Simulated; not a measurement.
# PtTeSe (TePtSe-type): one cell under locks on the spin, part 2 of 3

What does it cost to force the spins of PtTeSe (TePtSe-type) into other sizes and orders? Cell and atoms stay fixed.

DFT PBEsol+U (U = 4 eV, J = 0.5 eV on Pt d), plane waves, PAW, no spin–orbit coupling unless a run says so. Earlier steps stand in the parts before.

**4. Total moment locked, 6.00 μB per cell**

input.yaml

```yaml
crystal:
  lattice:
    - [3.9076679, 0.0, 0.0]
    - [-1.95383395, 3.38413967, 5.34241515]
    - [0.0, 0.0, 10.6848303]
  atoms:
    - { symbol: Pt, position: [0.3333333333, 0.6666666667, 0.1629094967], spin: 3.0 }
    - { symbol: Se, position: [0.6666666667, 0.3333333333, 0.2107826683] }
    - { symbol: Te, position: [0.0, 0.0, 0.126307335] }
    - { symbol: Pt, position: [0.3333333333, 0.6666666667, 0.6629094967], spin: 3.0 }
    - { symbol: Se, position: [0.6666666667, 0.3333333333, 0.7107826683] }
    - { symbol: Te, position: [0.0, 0.0, 0.626307335] }
basis:
  ecutwfc: 420
  ecutrho_ratio: 4
kpoints:
  mp_grid: { grid: [6, 6, 6] }
hamiltonian:
  xc: pbesol
  hubbard:
    sites:
      - { site: 0, l: d, u: 4.0, j: 0.5, starting_ns: [{ spin: up, occupation_matrix: s0up }, { spin: down, occupation_matrix: s0down }] }
      - { site: 3, l: d, u: 4.0, j: 0.5, starting_ns: [{ spin: up, occupation_matrix: s3up }, { spin: down, occupation_matrix: s3down }] }
    occupation_matrices:
      s0up:
        matrix:
          - [0.97, 0.0, 0.0, 0.0, 0.0]
          - [0.0, 0.97, 0.0, 0.0, 0.0]
          - [0.0, 0.0, 0.97, 0.0, 0.0]
          - [0.0, 0.0, 0.0, 0.97, 0.0]
          - [0.0, 0.0, 0.0, 0.0, 0.97]
      s0down:
        matrix:
          - [0.02, 0.0, 0.0, 0.0, 0.0]
          - [0.0, 0.37243, 0.0, 0.0, 0.45891]
          - [0.0, 0.0, 0.02, 0.0, 0.0]
          - [0.0, 0.0, 0.0, 0.02, 0.0]
          - [0.0, 0.45891, 0.0, 0.0, 0.61757]
      s3up:
        matrix:
          - [0.97, 0.0, 0.0, 0.0, 0.0]
          - [0.0, 0.97, 0.0, 0.0, 0.0]
          - [0.0, 0.0, 0.97, 0.0, 0.0]
          - [0.0, 0.0, 0.0, 0.97, 0.0]
          - [0.0, 0.0, 0.0, 0.0, 0.97]
      s3down:
        matrix:
          - [0.02, 0.0, 0.0, 0.0, 0.0]
          - [0.0, 0.37243, 0.0, 0.0, 0.45891]
          - [0.0, 0.0, 0.02, 0.0, 0.0]
          - [0.0, 0.0, 0.0, 0.02, 0.0]
          - [0.0, 0.45891, 0.0, 0.0, 0.61757]
    ns_hold: { iters: 8 }
scf:
  occupations: { method: gaussian, width: 0.05 }
  lower_state_search: "off"
  max_iter: 150
output:
  forces: true
  stress: true
  eigenvalues: true
  populations: true
  hubbard: { sites: [{ site: 0, l: d }, { site: 3, l: d }] }
magnetization:
  spin_polarized: true
  initial_magnetization: 6.0
  spin_locking: { lock_magnetization: hard }
```

The typed matrices put 0.97 on the chosen orbitals and 0.02 on the others, and are held for 8 cycles. The lock stays on to the end, so the result is a constrained state.

Started as:

```console
dft run input.yaml --threads 4 --pin off --max-ram 6144MiB --backend cpu --events-out ev --progress --plain --runs-dir out
```

Log:

```text
Warning: output.stress: scf.convergence.dr2_threshold = 1e-7 eV (the SCF's general default) is looser than the 6e-10 eV advised for a printed stress (1e-10 eV for each atom of the cell: 6). What an SCF threshold leaves in a stress goes as its square root, and in the free energy as the threshold itself, and one threshold admits the most on a small cell: of the crystals measured, under no hybrid functional and no lock of the moments, on runs that ended without the residual-converged pass, on stresses that held no estimate of that error, the worst erred by over 100 MPa in a component at 1e-7 eV an atom and by under 5 at 1e-10. Set scf.convergence.dr2_threshold to 6e-10 eV or tighter. The threshold is an SCF's pass mark: one that does not reach it within its budget of iterations ends unconverged, or closes short of it on a stop that the run arms, and scf.convergence.dr2_threshold's page says what that costs each kind of run
Warning: RAYON_NUM_THREADS=4 ignored (pool sized by the plan → 4); use --threads N
Pt: projections on atomic orbitals take those of the free atom [Kr 4d10 4f14] 5s2 5p6 5d9 6s1, of charge +0.00 (hamiltonian.pseudopotentials.projection_atoms); the dataset's partial waves leave at most 9.1e-5 of an orbital's norm unspanned inside its sphere
Se: projections on atomic orbitals take those of the free atom [Ar] 3d10 4s2 4p4, of charge +0.00 (hamiltonian.pseudopotentials.projection_atoms); the dataset's partial waves leave at most 2.3e-6 of an orbital's norm unspanned inside its sphere
Te: projections on atomic orbitals take those of the free atom [Kr] 4d10 5s2 5p4, of charge +0.00 (hamiltonian.pseudopotentials.projection_atoms); the dataset's partial waves leave at most 7.8e-6 of an orbital's norm unspanned inside its sphere
Engine: dft, x86_64-unknown-linux-gnu
Pseudopotentials: kind: paw
Pseudopotential: Pt, paw, valence charge 18, recommended cutoff 420 eV (normal), Pt.paw
Pseudopotential: Se, paw, valence charge 16, recommended cutoff 420 eV (normal), Se.paw
Pseudopotential: Te, paw, valence charge 16, recommended cutoff 420 eV (normal), Te.paw
Functional definition: PBEsol
  exchange = pbesol_x
  correlation = pbesol_c
Crystal: 6 atoms, lattice volume = 141.297 Å³
Basis set: ecut = 420 eV, 2769 PW (Γ), exchange–correlation on 54×90×144 points (8 copies of the dense FFT grid, shifted against one another)
Bands: 64, of which v1, the nominal top of the filled ones, is band 50 counted from 1 (49 counted from 0)
Symmetry: 4 space group operations
Space group: P3m1 (ITA 156), of the structure as read, at distance tolerance 5.2e-5 Å
Magnetic group: BNS 156.49 (UNI 1279), of the structure as read, at distance tolerance 5.2e-5 Å
k-points: 68 of 216 (time reversal used)
Non-local potential: Pt, projectors of the file, l = 0: 3, l = 1: 2, l = 2: 2, l = 3: 1
Non-local potential: Se, projectors of the file, l = 0: 2, l = 1: 2, l = 2: 3, l = 3: 1
Non-local potential: Te, projectors of the file, l = 0: 2, l = 1: 2, l = 2: 2, l = 3: 2
PAW form: soft (Blöchl's): semilocal exchange-correlation on the pseudo side does not see the compensation charge
PAW frozen core: Pt, regenerated for the run's functional, and the local potential with it (the file was generated under x = pbe(κ = 0.804, μ = 0.2195149727645171), c = pbe(β = 0.06672455060314922))
PAW frozen core: Se, regenerated for the run's functional, and the local potential with it (the file was generated under x = pbe(κ = 0.804, μ = 0.2195149727645171), c = pbe(β = 0.06672455060314922))
PAW frozen core: Te, regenerated for the run's functional, and the local potential with it (the file was generated under x = pbe(κ = 0.804, μ = 0.2195149727645171), c = pbe(β = 0.06672455060314922))
PAW one-centre angular grid: Pt, 590 points (default); XC on 64 Gauss nodes
PAW one-centre angular grid: Se, 590 points (default); XC on 64 Gauss nodes
PAW one-centre angular grid: Te, 590 points (default); XC on 64 Gauss nodes
Initial density: superposition of atomic densities (chi_scale 0.1, normalization cell)
Starting moments: Σ|m| = 6 μB on 2 of 6 sites
Initial wavefunctions: pseudopotential atomic-orbital guess
Functional: x = pbesol(κ = 0.804, μ = 0.12345679012345678), c = pbesol(β = 0.046)
SCF iter   1: F=—  HF=-49407.875723 eV  |F-HF|=—  |Δ(HF+E_count)|=         —  Δρ=7.34e-2 (↑7.34e-2 ↓4.54e-2)  dr2=2.24e1  dr2_m=1.93e0  M=6.000 μB ∫|m|=6.019 μB  β_m=0.30  ethr=3.10e-3  ⟨swp⟩=6.5  Hψ=33105  notcnv=0  defer=110
preconditioner: auto → Kerker (q_TF=auto, 2.576 Å⁻¹)  [metal: Δε(μ)=0.002 eV  Ē_g=11.379 eV  σ=0.050 eV  W_gap=0.03  n_scr=46 (ndim 8)  ℏωp=20.7 eV  f_vac=0.017  D(μ)=7.25/eV (n_scr^D=70)]
spin=Collinear: Kerker preconditioning applied to the charge; magnetization (m = ρ↑ − ρ↓) channel mixes plain (no charge-response kernel on spin).
SCF iter   2: F=—  HF=-49405.008470 eV  |F-HF|=—  |Δ(HF+E_count)|=    2.87e0  Δρ=4.72e-2 (↑4.72e-2 ↓3.03e-2)  dr2=3.40e0  dr2_m=1.52e0  M=6.000 μB ∫|m|=6.037 μB  β_m=0.44  ethr=3.10e-3  ⟨swp⟩=2.5  Hψ=13553  notcnv=0  defer=958
SCF iter   3: F=—  HF=-49405.119392 eV  |F-HF|=—  |Δ(HF+E_count)|=   1.11e-1  Δρ=2.93e-2 (↑1.76e-2 ↓2.93e-2)  dr2=3.28e-1  dr2_m=6.88e-1  M=6.000 μB ∫|m|=6.056 μB  β_m=0.72  ethr=3.10e-3  ⟨swp⟩=2.0  Hψ=10639  notcnv=0  defer=959
SCF iter   4: F=—  HF=-49405.367535 eV  |F-HF|=—  |Δ(HF+E_count)|=   2.48e-1  Δρ=5.42e-3 (↑2.23e-3 ↓5.42e-3)  dr2=6.52e-2  dr2_m=6.34e-3  M=6.000 μB ∫|m|=6.060 μB  β_m=0.63  ethr=3.28e-4  ⟨swp⟩=2.5  Hψ=17112  notcnv=0  defer=966
SCF iter   5: F=—  HF=-49405.346248 eV  |F-HF|=—  |Δ(HF+E_count)|=   2.13e-2  Δρ=3.15e-3 (↑5.94e-4 ↓3.15e-3)  dr2=1.45e-2  dr2_m=3.02e-3  M=6.000 μB ∫|m|=6.062 μB  β_m=0.82  ethr=6.52e-5  ⟨swp⟩=2.0  Hψ=14823  notcnv=0  defer=963
SCF iter   6: F=—  HF=-49405.344810 eV  |F-HF|=—  |Δ(HF+E_count)|=   1.44e-3  Δρ=5.38e-4 (↑2.40e-4 ↓5.38e-4)  dr2=1.69e-3  dr2_m=6.86e-5  M=6.000 μB ∫|m|=6.062 μB  β_m=0.86  ethr=1.45e-5  ⟨swp⟩=2.1  Hψ=13418  notcnv=0  defer=963
SCF iter   7: F=—  HF=-49405.344489 eV  |F-HF|=—  |Δ(HF+E_count)|=   3.20e-4  Δρ=1.56e-4 (↑9.37e-5 ↓1.56e-4)  dr2=2.13e-4  dr2_m=4.11e-6  M=6.000 μB ∫|m|=6.062 μB  β_m=0.93  ethr=1.69e-6  ⟨swp⟩=2.1  Hψ=12719  notcnv=0  defer=963
SCF iter   8: F=—  HF=-49405.344465 eV  |F-HF|=—  |Δ(HF+E_count)|=   2.44e-5  Δρ=9.06e-5 (↑4.01e-5 ↓9.06e-5)  dr2=3.54e-5  dr2_m=2.38e-6  M=6.000 μB ∫|m|=6.062 μB  β_m=0.93  ethr=2.13e-7  ⟨swp⟩=2.5  Hψ=11421  notcnv=0  defer=963
SCF iter   9: F=—  HF=-49405.344420 eV  |F-HF|=—  |Δ(HF+E_count)|=   4.54e-5  Δρ=4.50e-5 (↑1.22e-5 ↓4.50e-5)  dr2=5.34e-6  dr2_m=6.56e-7  M=6.000 μB ∫|m|=6.062 μB  β_m=0.93  ethr=3.54e-8  ⟨swp⟩=2.1  Hψ=11492  notcnv=0  defer=963
Mixer restart at iter 9: flushing history
[... 3 lines left out ...]
SCF iter  13: F=—  HF=-49412.940287 eV  |F-HF|=—  |Δ(HF+E_count)|=   1.73e-1  Δρ=2.42e-2 (↑9.79e-4 ↓2.42e-2)  dr2=1.70e0  dr2_m=1.98e-1  M=6.000 μB ∫|m|=6.081 μB  β_m=0.22  ethr=5.34e-9  ⟨swp⟩=5.0  Hψ=27712  notcnv=0  defer=966
SCF iter  14: F=—  HF=-49412.746214 eV  |F-HF|=—  |Δ(HF+E_count)|=   1.94e-1  Δρ=8.89e-3 (↑4.41e-3 ↓8.89e-3)  dr2=1.99e-1  dr2_m=3.87e-2  M=6.000 μB ∫|m|=6.080 μB  β_m=0.41  ethr=5.34e-9  ⟨swp⟩=6.0  Hψ=33990  notcnv=0  defer=967
SCF iter  15: F=—  HF=-49413.041878 eV  |F-HF|=—  |Δ(HF+E_count)|=   2.96e-1  Δρ=3.43e-3 (↑2.11e-3 ↓3.43e-3)  dr2=4.22e-2  dr2_m=1.18e-3  M=6.000 μB ∫|m|=6.082 μB  β_m=0.69  ethr=5.34e-9  ⟨swp⟩=5.4  Hψ=35131  notcnv=0  defer=990
SCF iter  16: F=—  HF=-49413.035481 eV  |F-HF|=—  |Δ(HF+E_count)|=   6.40e-3  Δρ=7.49e-4 (↑5.98e-4 ↓7.49e-4)  dr2=6.04e-3  dr2_m=7.79e-5  M=6.000 μB ∫|m|=6.083 μB  β_m=0.72  ethr=5.34e-9  ⟨swp⟩=4.8  Hψ=26282  notcnv=0  defer=986
SCF iter  17: F=—  HF=-49413.034705 eV  |F-HF|=—  |Δ(HF+E_count)|=   7.75e-4  Δρ=4.07e-4 (↑3.43e-4 ↓4.07e-4)  dr2=2.41e-3  dr2_m=1.48e-5  M=6.000 μB ∫|m|=6.083 μB  β_m=0.86  ethr=5.34e-9  ⟨swp⟩=3.6  Hψ=20537  notcnv=0  defer=986
SCF iter  18: F=—  HF=-49413.034467 eV  |F-HF|=—  |Δ(HF+E_count)|=   2.38e-4  Δρ=2.40e-4 (↑8.28e-5 ↓2.40e-4)  dr2=2.15e-4  dr2_m=1.52e-5  M=6.000 μB ∫|m|=6.083 μB  β_m=0.93  ethr=5.34e-9  ⟨swp⟩=4.0  Hψ=18718  notcnv=0  defer=986
SCF iter  19: F=—  HF=-49413.034461 eV  |F-HF|=—  |Δ(HF+E_count)|=   6.47e-6  Δρ=4.37e-5 (↑3.39e-5 ↓4.37e-5)  dr2=1.80e-5  dr2_m=1.94e-7  M=6.000 μB ∫|m|=6.083 μB  β_m=0.96  ethr=5.34e-9  ⟨swp⟩=3.0  Hψ=16466  notcnv=0  defer=986
SCF iter  20: F=—  HF=-49413.034462 eV  |F-HF|=—  |Δ(HF+E_count)|=   1.61e-6  Δρ=1.49e-5 (↑1.09e-5 ↓1.49e-5)  dr2=2.01e-6  dr2_m=2.82e-8  M=6.000 μB ∫|m|=6.083 μB  β_m=0.96  ethr=5.34e-9  ⟨swp⟩=2.0  Hψ=12091  notcnv=0  defer=986
SCF iter  21: F=—  HF=-49413.034462 eV  |F-HF|=—  |Δ(HF+E_count)|=   3.97e-9  Δρ=5.52e-6 (↑4.93e-6 ↓5.52e-6)  dr2=2.95e-7  dr2_m=1.53e-9  M=6.000 μB ∫|m|=6.083 μB  β_m=0.98  ethr=2.01e-9  ⟨swp⟩=2.0  Hψ=12065  notcnv=0  defer=986
SCF iter  22: F=-49413.034463 eV  HF=-49413.034463 eV  |F-HF|=1.10e-8  |Δ(HF+E_count)|=   7.21e-8  Δρ=2.31e-6 (↑1.80e-6 ↓2.31e-6)  dr2=3.82e-8  dr2_m=5.12e-10  M=6.000 μB ∫|m|=6.083 μB  ethr=1.00e-10  ⟨swp⟩=10.0  Hψ=39746  notcnv=0
WARN: hamiltonian.hubbard: on 2 of 4 specified blocks the occupation matrix of this SCF's result fails the test of the specified filling. At site 0 ↓ (sites count from 0 in the list of atoms of the cell that this SCF solves) the least filled combination of the orbitals specified full has occupation 0.935, and the fullest combination of the orbitals specified empty has occupation 0.942; the filling counts as kept where the first is at least 0.75 and exceeds the second by more than 0.25. The same holds at site 3 ↓. The state of this SCF's result may not hold the specified filling, though these bounds can also misjudge a state that does. This warning does not say which state is lower in energy, or whether the specified filling is a self-consistent state at all; see hamiltonian.hubbard.sites[].starting_ns, Limitations, and scf.initial_density.shell_occupations in the input reference
SCF 1 converged in 22 iterations: F = -49413.034463 eV  dr2 = 3.82e-8
SCF converged after 22 iterations
Stability checked in part: among states of this total moment the steps that led to this state did not find it unstable. No probe was made; neither looks for a lower state of another moment (fixed_total_moment; see scf.lower_state_search)
Magnetization: 6.0000 μB (53.0000 up, 47.0000 down)
Absolute magnetization: 6.0066 μB (∫|ρ↑−ρ↓|, with the PAW one-centre terms)
Spin contamination: 0.0055 ħ² per cell (⟨S²⟩ above its minimum at these occupations)
Per-site moments (μB) at R_I (Å): [(0.713346461952987, 1.0678133598133863), (0.7031749273928956, 1.0678133598133863), (0.5499853614902952, 1.093029259297991), (0.7133464619529868, 1.0678133598133863), (0.7031749273928954, 1.0678133598133863), (0.5499853614902952, 1.093029259297991)]
Free energy (F): -49413.034463 eV
Harris-Foulkes:  -49413.034463 eV  (|F-HF|=1.10e-8)
Internal energy: -49413.028398 eV  (E = F + TS)
E sigma→0 (E₀):  -49413.031430 eV
Entropy (-TS):   -0.006064 eV (-1.011 meV/atom)
Fermi energy:    11.977700 (↑ 13.388226, ↓ 10.567175) eV
--- Per-component energies (eV) ---
  E_band       = -1757.843737
  E_kinetic    = 1885.613587
  E_local      = -11873.501246  (includes V_loc(G=0)·N_el)
  E_nonlocal   = -1387.600512
  E_hartree    = 5785.342137
  E_xc         = -975.018301
  E_vxc        = -1010.652576  (∫ρ·V_xc dr)
  E_hubbard    = 2.638858  (on-site DFT+U / exact-exchange correction)
  E_vhub       = -26.344098  (the Hubbard potential's part of the band-sum identity)
  E_paw        = -31543.419594  (= ΣΔE_a)
  E_vpaw       = -916.047948  (= ΣTr[D̂ρ^β])
  E_aug_tail   = -0.001172  (compensation charges beyond the density's cutoff)
  E_ewald      = -11310.422649
  E_core_change = 3.340494  (= ΣΔE_core)
  E_smearing   = -0.006064  (= −TS)
  E_closure    = -0.000000  (closes the sum)
  Σ components = -49413.034463   (vs F -49413.034463, Δ=0.00e0)
--- DFT+U+J on-site energies (Liechtenstein; fll double counting; per corrected site; eV) ---
  site 0 (l=d): U=4.0000  J=0.5000  Tr N=9.0348  E_int=138.510762  E_dc=137.191333  E_U=1.319429
  site 3 (l=d): U=4.0000  J=0.5000  Tr N=9.0348  E_int=138.510762  E_dc=137.191333  E_U=1.319429
--- Specified on-site occupations, and those of the state reported ---
  electrons in the specified blocks: 11.8000 specified, 18.0696 found
  site 0 (l=d) ↓: largest change of an orbital's occupation 0.9225; electrons 1.0500 specified, 4.2031 found; spectral distance 1.6084
  site 3 (l=d) ↓: largest change of an orbital's occupation 0.9225; electrons 1.0500 specified, 4.2031 found; spectral distance 1.6084
  site 0 (l=d) ↑: largest change of an orbital's occupation 0.0360; electrons 4.8500 specified, 4.8317 found; spectral distance 0.0559
  site 3 (l=d) ↑: largest change of an orbital's occupation 0.0360; electrons 4.8500 specified, 4.8317 found; spectral distance 0.0559
--- Forces (eV/Å), atoms counted from 1 ---
  atom   1  Pt    -0.00000000     0.00696664    -0.63400462
  atom   2  Se    -0.00000000    -0.01425199    -0.65118287
  atom   3  Te     0.00000000     0.00728514     1.28518220
  atom   4  Pt    -0.00000000     0.00696664    -0.63400462
  atom   5  Se    -0.00000000    -0.01425199    -0.65118287
  atom   6  Te     0.00000000     0.00728514     1.28518220
  max |Σ_I F_I| component: 1.06e-5 eV/Å
--- Stress (GPa, compression-positive) ---
        6.176235      -0.000000       0.000000
       -0.000000       6.264343       0.052074
        0.000000       0.052073       5.599928
  P = ⅓ Tr σ = 6.0135 GPa (60.135 kbar)
--- Band table (eV; the first three rows and the last of 136) ---
  k-point 0 ↑: bands = ["-86.0233", "-86.0233", "-40.3628", "-40.3622", "-40.3607", "-40.3575", "-40.2578", "-40.2575", "-36.3342", "-36.3340", "-36.3332", "-36.3331", "-36.3319", "-36.3317", "-36.3309", "-36.3308", "-36.3307", "-36.3305", "-25.1290", "-25.1290", "-25.1282", "-25.1264", "-25.1197", "-25.1187", "-25.1169", "-25.1165", "-25.1152", "-25.1120", "-2.7086", "-1.7179", "0.2098", "0.2917", "4.7283", "5.0226", "5.5131", "5.5218", "5.9155", "6.5652", "6.9752", "7.3943", "7.4006", "7.8126", "7.9179", "8.2850", "8.9730", "9.5258", "10.8137", "11.1940", "11.1958", "12.5743", "12.6665", "13.1575", "13.2752", "13.2757", "15.1086", "15.9642", "16.5695", "16.5699", "18.5700", "18.7820", "18.7833", "20.9275", "21.6520", "21.9465"]
  k-point 1 ↑: bands = ["-86.0233", "-86.0232", "-40.3624", "-40.3621", "-40.3608", "-40.3579", "-40.2578", "-40.2576", "-36.3342", "-36.3340", "-36.3332", "-36.3331", "-36.3318", "-36.3317", "-36.3308", "-36.3308", "-36.3307", "-36.3306", "-25.1290", "-25.1290", "-25.1281", "-25.1265", "-25.1195", "-25.1186", "-25.1170", "-25.1162", "-25.1155", "-25.1123", "-2.6288", "-1.7623", "0.1374", "0.2035", "4.8699", "5.1601", "5.5543", "5.6251", "5.9142", "6.1115", "7.3075", "7.3348", "7.3684", "7.6726", "8.1861", "8.4173", "8.9069", "9.7325", "10.6686", "11.0147", "11.1563", "12.3780", "12.6947", "12.7141", "13.1624", "13.1719", "15.5998", "15.6696", "16.6828", "17.0933", "18.4022", "19.1572", "19.4240", "21.0178", "21.0540", "21.2804"]
  k-point 2 ↑: bands = ["-86.0233", "-86.0232", "-40.3618", "-40.3615", "-40.3610", "-40.3589", "-40.2578", "-40.2576", "-36.3342", "-36.3341", "-36.3332", "-36.3332", "-36.3318", "-36.3317", "-36.3308", "-36.3308", "-36.3307", "-36.3306", "-25.1291", "-25.1290", "-25.1277", "-25.1268", "-25.1188", "-25.1184", "-25.1171", "-25.1162", "-25.1155", "-25.1132", "-2.4140", "-1.9019", "-0.0074", "0.0301", "5.1658", "5.2878", "5.6641", "5.8870", "5.9908", "6.0572", "7.0826", "7.1283", "7.3176", "7.4391", "8.1274", "8.6214", "9.6471", "10.0502", "10.1736", "10.9848", "11.4311", "11.7744", "12.1967", "12.6177", "12.7616", "12.9673", "15.4097", "16.1564", "17.0144", "17.2291", "19.2025", "19.7732", "19.9385", "20.0959", "20.7887", "21.1898"]
  k-point 67 ↓: bands = ["-85.6156", "-85.6156", "-39.8775", "-39.8775", "-39.8772", "-39.8772", "-39.7730", "-39.7729", "-36.2041", "-36.2041", "-36.2038", "-36.2038", "-36.1875", "-36.1875", "-36.1867", "-36.1867", "-36.1799", "-36.1799", "-24.9822", "-24.9822", "-24.9818", "-24.9818", "-24.9711", "-24.9710", "-24.9694", "-24.9693", "-24.9630", "-24.9630", "-0.8172", "-0.7581", "0.9416", "0.9655", "6.1975", "6.2762", "6.4357", "6.6205", "7.2945", "7.3853", "7.5826", "7.7967", "8.1272", "8.3048", "8.4757", "8.4858", "9.5395", "9.5518", "10.0598", "10.0652", "10.4658", "11.5066", "12.8948", "13.7128", "13.9146", "14.6822", "16.5656", "17.6971", "18.9801", "19.2907", "19.6550", "19.8675", "20.6782", "20.8899", "21.1899", "21.3849"]
Occupation matrices written to <dir>
--- Löwdin populations: 6 sites ---
  site symbol       q [e]    m [muB]
     0     Pt     17.8146     0.6329
     1     Se     16.1154     1.1226
     2     Te     15.8403     1.1692
     3     Pt     17.8146     0.6329
     4     Se     16.1154     1.1226
     5     Te     15.8403     1.1692
  spilling = 0.004593 (of n_electrons = 100.000000)
--- Occupation matrices: 2 shells (run DFT+U table (all-electron-ortho-atomic); ε = 2.51e-3) ---
  Pt0 d_5D: site group C3v (3m); on the run's cell Cs (m)
  Pt0 d_5D up     Tr n = 4.8317  λ = 0.934 0.938 0.986 0.986 0.988  [yz 0.55 E(1.00)/A'(1.00) | xz 0.53 E(1.00)/A''(1.00) | 3× z2 0.33 E(0.67)/A'(0.67)]
  Pt0 d_5D dn     Tr n = 4.2031  λ = 0.695 0.697 0.934 0.935 0.942  [2× xz 0.32 E(1.00)/A'(0.50) | 2× xy 0.32 E(0.99)/A'(0.50) | z2 0.99 A1(0.99)/A'(1.00)]
  specified occupation → Pt0 d_5D up: matrix, ‖Δ‖_F = 0.0559, Tr Δ = +0.0183, displaced = 0.0586, d_λ = 0.0559; orbital distance = 0.0000
  specified occupation → Pt0 d_5D dn: matrix, ‖Δ‖_F = 1.6127, Tr Δ = -3.1531, displaced = 1.6114, d_λ = 1.6084; orbital distance = 1.4142
  Pt3 d_5D: site group C3v (3m); on the run's cell Cs (m)
  Pt3 d_5D up     Tr n = 4.8317  λ = 0.934 0.938 0.986 0.986 0.988  [yz 0.55 E(1.00)/A'(1.00) | xz 0.53 E(1.00)/A''(1.00) | 3× z2 0.33 E(0.67)/A'(0.67)]
  Pt3 d_5D dn     Tr n = 4.2031  λ = 0.695 0.697 0.934 0.935 0.942  [2× xz 0.32 E(1.00)/A'(0.50) | 2× xy 0.32 E(0.99)/A'(0.50) | z2 0.99 A1(0.99)/A'(1.00)]
  specified occupation → Pt3 d_5D up: matrix, ‖Δ‖_F = 0.0559, Tr Δ = +0.0183, displaced = 0.0586, d_λ = 0.0559; orbital distance = 0.0000
  specified occupation → Pt3 d_5D dn: matrix, ‖Δ‖_F = 1.6127, Tr Δ = -3.1531, displaced = 1.6114, d_λ = 1.6084; orbital distance = 1.4142
  Tr n, λ and their labels are of the run-group-symmetrised matrices; stabiliser: 4 of 8 elements of G0×{1,Θ} (closed), max defect 2.1e-15 at τ = 5.3e-4
```

It took 84 s on 4 threads of Intel Xeon Platinum 8259CL at 2.50GHz (Skylake/Cascade Lake), shared host; peak memory 1.3 GiB.

End state: no gap, pressure 6.0 GPa, moments in spheres Pt 0.71; Se 0.70; Te 0.55 μB, largest force component 1.29 eV/Å, 4 symmetry operations imposed. The program reports that the typed filling wasn't kept.

How the shells are filled (orbitals counted by the eigenvalues of the occupation matrices):

```tsv
shell	channel	electrons	over 0.8	0.2 to 0.8	under 0.2
Pt 5d (atom 1)	up	4.83	5	0	0
Pt 5d (atom 1)	down	4.20	3	2	0
```

(Part 2 of 3 ends here.)
